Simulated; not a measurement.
Crystal: Te2W.

```
W Te
1.0
     3.56155    0.00000    0.00000
    -1.78077    3.08439    0.00000
     0.00000    0.00000   14.84723
W Te
2 4
Direct
  0.66667 0.33333 0.75000
  0.33333 0.66667 0.25000
  0.33333 0.66667 0.62918
  0.66667 0.33333 0.37082
  0.66667 0.33333 0.12918
  0.33333 0.66667 0.87082
```

Measurements of this composition are mostly on another form, of space group No. 31.

Base run:

* Program: an electronic-structure code
* Functional: r2SCAN
* Potentials or basis: built-in PAW
* Cutoff: 500 eV (not typed: the program's choice for these potentials)
* k mesh: 9 × 9 × 2
* Occupations: fermi-dirac, width 0.05 eV
* Spin: no spin polarisation

Its results: band gap on the k mesh 1.05 eV, direct; pressure 0.0 GPa.

Question: The run is repeated on the same cell with these changes: functional from r2SCAN to LDA; cutoff from 500 eV (not typed: the program's choice for these potentials) to 420 eV (not typed: the program's choice for these potentials). What comes out?

Answer: Band gap on the k mesh 0.94 eV, direct; pressure -4.4 GPa.

r2SCAN gives the wider gap, since meta-GGAs in the generalised Kohn-Sham scheme recover part of the derivative discontinuity.

Caveats: spin-orbit coupling is left out, which moves the levels of the heavy elements; the PAW data sets come from PBE, with cores solved anew for the run's functional, which leaves a small shift of forces and pressure.

Wall time of the runs with 6 atoms in the input: LDA band structure, 44 s; r2SCAN band structure, 73 s. They ran on one thread of Intel Xeon at 2.3 GHz. Launch command: `dft run input.yaml --threads 1 --pin off --max-ram 3584MiB --backend cpu --events-out ev --progress --plain --runs-dir out`. Each time covers all that its run computed. The hosts were shared, so the times are rough. The program was a development build.
